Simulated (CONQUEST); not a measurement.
GaP under changes of volume

One of the cells (20.240 Å³/atom); the others are scaled copies at fixed shape and fractional positions:

```
Ga P
1.0
     3.85409    0.00000    0.00000
     0.00000    3.85409    0.00000
     0.00000    0.00000    5.45050
Ga P
2 2
Direct
  0.00000 0.00000 0.00000
  0.50000 0.50000 0.50000
  0.00000 0.50000 0.25000
  0.50000 0.00000 0.75000
```

- Program: CONQUEST 1.3
- Functional: PBE
- Potentials or basis: PseudoDojo NC PBE, DZ, grid of 36 × 36 × 60 points
- k mesh: 7 × 7 × 5
- Occupations: fermi-dirac, width 0.05 eV
- Spin: no spin polarisation

| volume (Å³/atom) | energy over the lowest point (meV/atom) | pressure (GPa) | gap on the mesh (eV) |
| --- | --- | --- | --- |
| 19.026 | ? | ? | ? |
| 19.431 | 53.39 | 9.2 | 2.14 |
| 19.836 | 32.82 | 7.1 | 1.99 |
| 20.240 | 17.35 | 5.0 | 1.81 |
| 20.645 | 7.52 | 2.9 | 1.63 |
| 21.050 | 2.03 | 1.5 | 1.46 |
| 21.455 | 0.00 | 0.1 | 1.30 |

Problem. What does the run at 19.026 Å³/atom give?

Solution. Energy over the lowest point 79.64 meV/atom; pressure 11.6 GPa; gap on the mesh 2.11 eV.

Worked out: A Birch-Murnaghan fit of order 3 (a polynomial in V^(-2/3)) to the other rows has its minimum at 21.47 Å³/atom, just outside them, with B0 = V·E''(V) = 69 GPa and B' = 6.6. It gives 80.95 meV/atom at 19.026 Å³/atom, against the run's 79.64, and -dE/dV = 12.3 GPa, against 11.6. A parabola through the other rows of the gap, of slope -7.92 eV per unit of ln V there, extrapolates to 2.32 eV, against the run's 2.11.

Energies are extrapolated to zero smearing.

Caveats: the atomic basis is small; an odd mesh through Γ misses points on the zone boundary, where band edges often lie; the basis of atomic orbitals isn't converged, which shifts pressures, moduli and gaps; the run breaks the cell's symmetry a little (some runs). Spin-orbit coupling on Ga is left out.

Timing: 7 timed runs behind this (PBE equation of state) took 40 to 46 s of wall time each (median 44 s), on one thread of Intel Xeon Platinum 8259CL (Skylake/Cascade Lake). Launch command: `Conquest`. The hosts were shared with other jobs, which can slow a run.
